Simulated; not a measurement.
The cell is COD entry 2310909, as deposited and not checked against the literature; nothing was relaxed.

An input for TlSbTe₂ and the output that it gave: DFT, PBE, all-electron PAW with datasets made for the crystal, scalar-relativistic.

Command: `dft run input.yaml --threads 1 --pin off --max-ram 4096MiB --backend cpu --events-out ev --progress --plain --runs-dir out` The run took 53 s on 1 thread of Arm Neoverse V2, with other jobs on the host, peak memory 1 GiB.

```yaml
crystal:
  lattice:
    - [2.2124994778, 1.2773871691, 7.76767]
    - [-2.2124994778, 1.2773871691, 7.76767]
    - [0.0, -2.5547743382, 7.76767]
  atoms:
    - { symbol: Tl, position: [0.0, 0.0, 0.0] }
    - { symbol: Sb, position: [0.5, 0.5, 0.5] }
    - { symbol: Te, position: [0.243, 0.243, 0.243] }
    - { symbol: Te, position: [0.757, 0.757, 0.757] }
kpoints:
  mp_grid: { grid: [9, 9, 9] }
  band_path:
    path:
      - [0.0, 0.0, 0.0]
      - [0.5, 0.5, 0.5]
      - [0.8153043056, 0.1846956944, 0.5]
      - [0.5, -0.1846956944, 0.1846956944]
      - [0.5, 0.0, 0.0]
      - [0.0, 0.0, 0.0]
      - [0.3423478472, -0.3423478472, 0.0]
      - [0.6576521528, 0.0, 0.3423478472]
      - [0.5, 0.0, 0.5]
    npoints: 8
scf:
  occupations: { method: fermi_dirac, width: 0.05 }
hamiltonian:
  xc: pbe
  pseudopotentials: { kind: all_electron, datasets: crystal }
output:
  forces: true
  stress: true
  eigenvalues: true
  efg: { contact_densities: true }
```

Output:

```
basis.fft_grid_basis auto: the FFT boxes are laid along the combinations [[1, 0, -1], [0, 1, -1], [0, 0, 1]] of the cell's own vectors, 4.425, 4.425 and 8.177 Å long. The dense box has 24×24×45 points. Along the cell's own vectors, as sized, it would have 45×45×45, 3.52 times as many. Of the 12 symmetry operations that the crystal satisfies within crystal.symmetry.tolerance (time reversal apart; of a slab, those that keep its plane) the dense box along the cell's own vectors carries 12, and the one as laid loses 8 of those. basis.fft_grid_basis: typed keeps the cell's own vectors: state it where this run's energies or levels are differenced outside the engine with another run's, or held beside a run that keeps those vectors.
hamiltonian.pseudopotentials.datasets: crystal makes datasets for this crystal and solves the spheres of its atoms anew in each pass: cutoff 240.0 eV, the density's 960.0 eV; for an error of 0.50 meV an atom under PBE, 2.0 meV for the cell; an energy difference from a run of another recipe may be off by several times the error for the cell, under r2SCAN by more, where some 0.1 meV an atom stays at smaller errors; Sb in spheres of 1.376 Å, 5 of its electrons in bands, 10 on its site; Te in spheres of 1.376 Å, 6 of its electrons in bands, 10 on its site; Tl in spheres of 1.376 Å, 13 of its electrons in bands; only band paths and densities of states list, in semicore columns, the levels of the semicore shells that are solved separately: 4d of Sb, 4d of Te
band count auto-derived: 21 (N_el = 30.0; filled up to band 15; 19 by the electrons, moments and atoms)
Sb, Te, Tl: output.efg is read without spin–orbit coupling, which moves field gradients at and beside such atoms by some per cent and up to a factor of two; PAW files take it under magnetization.noncollinear and magnetization.spin_orbit
Engine: dft
Pseudopotentials: kind: all_electron
Pseudopotential: Tl, paw, valence charge 13, recommended cutoff 240 eV (normal), Koelling and Harmon's equation, gaussian nucleus
Pseudopotential: Sb, paw, valence charge 15, recommended cutoff 240 eV (normal), Koelling and Harmon's equation, gaussian nucleus
Pseudopotential: Te, paw, valence charge 16, recommended cutoff 240 eV (normal), Koelling and Harmon's equation, gaussian nucleus
Functional definition: PBE
  parameter kappa = 0.804
  parameter beta = 0.06672455060314922
  exchange = pbe_x(kappa = kappa, mu = beta*pi^2/3)
  correlation = pbe_c(beta = beta)
Crystal: 4 atoms, lattice volume = 131.719 Å³
Basis set: ecut = 240 eV, 1117 PW (Γ), FFT grids on a1−a3, a2−a3, a3, exchange–correlation on 48×48×90 points (8 copies of the dense FFT grid, shifted against one another)
Bands: 21, of which v1, the nominal top of the filled ones, is band 15 counted from 1 (14 counted from 0)
Symmetry: 12 space group operations
Space group: R-3m (ITA 166), of the structure as read, at distance tolerance 5.1e-5 Å
k-points: 85 of 729
Non-local potential: Tl, projectors of the file, l = 0: 1, l = 1: 1, l = 2: 2
Non-local potential: Sb, projectors of the file, l = 0: 1, l = 1: 1
Non-local potential: Te, projectors of the file, l = 0: 1, l = 1: 1
PAW form: soft (Blöchl's): semilocal exchange-correlation on the pseudo side does not see the compensation charge
PAW one-centre angular grid: Tl, 590 points (default); XC on its mesh's 1811 points in the sphere
PAW one-centre angular grid: Sb, 110 points (default); XC on its mesh's 1863 points in the sphere
PAW one-centre angular grid: Te, 110 points (default); XC on its mesh's 1857 points in the sphere
Initial density: superposition of atomic densities (neutral atoms: chi_scale 0, normalization atom)
Initial wavefunctions: pseudopotential atomic-orbital guess
Functional: x = pbe(κ = 0.804, μ = 0.2195149727645171), c = pbe(β = 0.06672455060314922)
iter 1 solved again at ethr=1.83e-3 eV; its pass at ethr=1.00e-1 eV (dr2=5.49e-1 eV) is discarded
SCF iter   1: F=—  HF=-1096914.178202 eV  |F-HF|=—  |Δ(HF+E_count)|=         —  Δρ=1.59e-2  dr2=7.02e-1  ethr=1.83e-3  ⟨swp⟩=5.4  Hψ=11705  notcnv=0
preconditioner: auto → Kerker (q_TF=auto, 2.132 Å⁻¹)  [metal: Δε(μ)=0.106 eV  Ē_g=9.956 eV  σ=0.050 eV  W_gap=0.48  n_scr=28 (ndim 8)  ℏωp=17.7 eV  f_vac=0.000  D(μ)=0.03/eV (n_scr^D=0)]
SCF iter   2: F=—  HF=-1096914.045866 eV  |F-HF|=—  |Δ(HF+E_count)|=   1.32e-1  Δρ=8.74e-3  dr2=1.89e-1  ethr=1.83e-3  ⟨swp⟩=3.1  Hψ=3809  notcnv=0  defer=1
iter 3 solved again at ethr=3.27e-5 eV; its pass at ethr=6.29e-4 eV (dr2=9.81e-3 eV) is discarded
SCF iter   3: F=—  HF=-1096914.009907 eV  |F-HF|=—  |Δ(HF+E_count)|=   3.60e-2  Δρ=2.42e-3  dr2=9.70e-3  ethr=3.27e-5  ⟨swp⟩=2.0  Hψ=8348  notcnv=0  defer=2
SCF iter   4: F=—  HF=-1096914.009475 eV  |F-HF|=—  |Δ(HF+E_count)|=   4.32e-4  Δρ=1.34e-3  dr2=3.46e-3  ethr=3.23e-5  ⟨swp⟩=2.0  Hψ=3077  notcnv=0  defer=2
SCF iter   5: F=—  HF=-1096914.009950 eV  |F-HF|=—  |Δ(HF+E_count)|=   4.75e-4  Δρ=2.52e-4  dr2=1.45e-4  ethr=1.15e-5  ⟨swp⟩=3.1  Hψ=4672  notcnv=0  defer=2
SCF iter   6: F=—  HF=-1096914.010048 eV  |F-HF|=—  |Δ(HF+E_count)|=   9.74e-5  Δρ=1.11e-4  dr2=3.52e-5  ethr=4.83e-7  ⟨swp⟩=3.0  Hψ=4020  notcnv=0  defer=2
SCF iter   7: F=—  HF=-1096914.010058 eV  |F-HF|=—  |Δ(HF+E_count)|=   1.01e-5  Δρ=5.08e-5  dr2=6.62e-6  ethr=1.17e-7  ⟨swp⟩=3.0  Hψ=3443  notcnv=0  defer=1
SCF iter   8: F=—  HF=-1096914.010060 eV  |F-HF|=—  |Δ(HF+E_count)|=   2.45e-6  Δρ=2.83e-5  dr2=3.10e-6  ethr=2.21e-8  ⟨swp⟩=3.0  Hψ=3318  notcnv=0
SCF iter   9: F=—  HF=-1096914.010061 eV  |F-HF|=—  |Δ(HF+E_count)|=   9.46e-7  Δρ=1.25e-5  dr2=8.51e-7  ethr=1.03e-8  ⟨swp⟩=3.0  Hψ=3215  notcnv=0
SCF iter  10: F=-1096914.010061 eV  HF=-1096914.010061 eV  |F-HF|=2.79e-8  |Δ(HF+E_count)|=   2.28e-7  Δρ=3.36e-6  dr2=6.10e-8  ethr=2.84e-9  ⟨swp⟩=3.0  Hψ=3530  notcnv=0
SCF 1 converged in 10 iterations: F = -1096914.010062 eV  dr2 = 6.10e-8
  Residual-converged pass: ⟨swp⟩=4.0  Hψ=4446  notcnv=0  max |occ|·‖R‖ = 6.6e-6 eV (tolerance 6.7e-6 eV)  dr2=5.93e-8  dr2_onsite=8.93e-9  max |Δocc| = 1.2e-7
  greatest PAW one-centre occupation: 0.962 electrons in one spin orbital (limit 2), on the Tl atom at site 0 (counted from 0), in its partial waves of l = 2
NSCF: frozen V_eff on 65 k-points
SCF converged after 10 iterations
Free energy (F): -1096914.010062 eV
Harris-Foulkes:  -1096914.010062 eV  (|F-HF|=2.79e-8)
Internal energy: -1096914.009693 eV  (E = F + TS)
E sigma→0 (E₀):  -1096914.009878 eV
Entropy (-TS):   -0.000369 eV (-0.092 meV/atom)
Past the cutoff: the bands carry plane waves up to 1.75 times it, of which those up to 1.5 times it add -0.000189 eV an atom, each by itself; the spheres take 0.000295 eV an atom off the energy for waves past 1.75 times it
By the cutoff:   a pressure is off by up to 0.006 GPa (1.2 times the spheres' own share and the shells' term, over an atom's volume, and 0.004 GPa: a bound that held against runs at twice the plane waves)
Past the cutoffs: a stress includes 0.0011 GPa for waves and charges beyond them, in addition to the slope of what the spheres take
In the spheres:  the bands' charges fall short by 1.4e-6 e at most (sound up to 1e-3), those of shells solved beside the bands by 1.1e-6 e (sound up to 5e-4)
Fermi energy:    11.806271 eV
--- Per-component energies (eV) ---
  The terms above E_closure are by the made datasets' own strengths, without shells solved beside the bands.
--- Forces (eV/Å), atoms counted from 1 ---
  atom   1  Tl     0.00000000     0.00000000     0.00000000
  atom   2  Sb    -0.00000000     0.00000000     0.00000000
  atom   3  Te    -0.00000000    -0.00000000    -0.29413865
  atom   4  Te     0.00000000     0.00000000     0.29413865
  max |Σ_I F_I| component: 5.78e-19 eV/Å
--- Stress (GPa, compression-positive) ---
        1.578709       0.000000       0.000000
        0.000000       1.578709       0.000000
        0.000000       0.000000       1.082368
  P = ⅓ Tr σ = 1.4133 GPa (14.133 kbar)
  It holds what live shells' own plane waves past their cutoff add
--- PAW observables at the nuclei: V_zz in 10²¹ V/m², potentials from the cell's mean, atoms counted from 1 ---
  atom   1  Tl V_zz =    -4.854834   η = 0.0000   by run symmetry: allowed
            electrostatic potential = -17132.073511 V   contact ρ = 15273960.272428 e/Å³
  atom   2  Sb V_zz =    -0.614614   η = 0.0000   by run symmetry: allowed
            electrostatic potential = -8408.301573 V   contact ρ = 1350069.900432 e/Å³
  atom   3  Te V_zz =    +1.051301   η = 0.0000   by run symmetry: allowed
            electrostatic potential = -8648.508739 V   contact ρ = 1468588.073987 e/Å³
  atom   4  Te V_zz =    +1.051301   η = 0.0000   by run symmetry: allowed
            electrostatic potential = -8648.508739 V   contact ρ = 1468588.073987 e/Å³
--- Band table (eV; the first three rows and the last of 85) ---
  k-point 0: bands = ["-1.0442", "0.4030", "0.4030", "0.4450", "0.4460", "0.4609", "0.4609", "3.0443", "6.6213", "9.4312", "9.5984", "9.5984", "10.4033", "10.4033", "11.8127", "11.8228", "12.3814", "12.3814", "15.8588"]
  k-point 1: bands = ["-0.9437", "0.2632", "0.4086", "0.4428", "0.4507", "0.4616", "0.6504", "3.0807", "6.3106", "9.1850", "9.3698", "9.3984", "10.1841", "10.3339", "11.0836", "12.5114", "12.6510", "13.3176", "15.2186"]
  k-point 2: bands = ["-0.6582", "0.1689", "0.4189", "0.4355", "0.4661", "0.4672", "0.8755", "3.0907", "5.8231", "7.9046", "8.9461", "9.2449", "10.1203", "10.2779", "10.9204", "12.7390", "13.2005", "13.3297", "15.4492"]
  k-point 84: bands = ["-0.8243", "0.1520", "0.4037", "0.4087", "0.4596", "0.4612", "0.4616", "3.7355", "5.6630", "8.7907", "9.2980", "9.5017", "10.4556", "10.9562", "11.3380", "12.4532", "12.6708", "12.6720", "15.2484"]
```
